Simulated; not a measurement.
## V3As (Pm-3n), generalised stacking fault

These are results of DFT PBE, scalar-relativistic, plane waves, PAW, not measurements. Cutoff 420 eV, Γ-centred 8×8×4 k-points, Gaussian smearing of 0.15 eV. No spin polarisation. Energies are free energies at this smearing, counted from the undisturbed cell; pressure is positive in compression.

The undisturbed cell (relaxed at this level; it needn't be the usual structure):

```
V As
1.0
     0.00000   -4.72995    0.00000
     0.00000    0.00000   -4.72995
     9.45989    0.00000    0.00000
V As
12 4
Direct
  0.75000 0.00000 0.18750
  0.75000 0.00000 0.68750
  0.25000 0.00000 0.18750
  0.25000 0.00000 0.68750
  0.00000 0.50000 0.06250
  0.00000 0.50000 0.56250
  0.00000 0.50000 0.31250
  0.00000 0.50000 0.81250
  0.50000 0.75000 0.93750
  0.50000 0.75000 0.43750
  0.50000 0.25000 0.93750
  0.50000 0.25000 0.43750
  0.50000 0.50000 0.18750
  0.50000 0.50000 0.68750
  0.00000 0.00000 0.43750
  0.00000 0.00000 0.93750
```

The cut lies on the cell's a–b face, a (1 0 0) plane (indices in the standard cell, whose axes needn't be the Cartesian ones shown) of area 22.37 Å², between layers 1.18 Å apart. Vector c is tilted by f times 1·a + 0·b (length 4.730 Å) with the atoms' Cartesian places fixed: one unrelaxed fault a cell. The cell is metallic on the mesh throughout.

| f | γ (mJ/m²) |
| --- | --- |
| 0.0000 | 0 |
| 0.1000 | 546 |
| 0.2000 | 1912 |
| 0.4000 | 4442 |

(1) Predict the shear traction, the slope of γ along the slip (GPa) at each point.

Results:

(1)
| f | shear traction, the slope of γ along the slip (GPa) |
| --- | --- |
| 0.0000 | 0.0 |
| 0.1000 | 22.5 |
| 0.2000 | 33.2 |
| 0.4000 | 13.6 |

Cost: 4 runs of about 17 core-minutes in all, on Arm Neoverse V1 (shared hosts).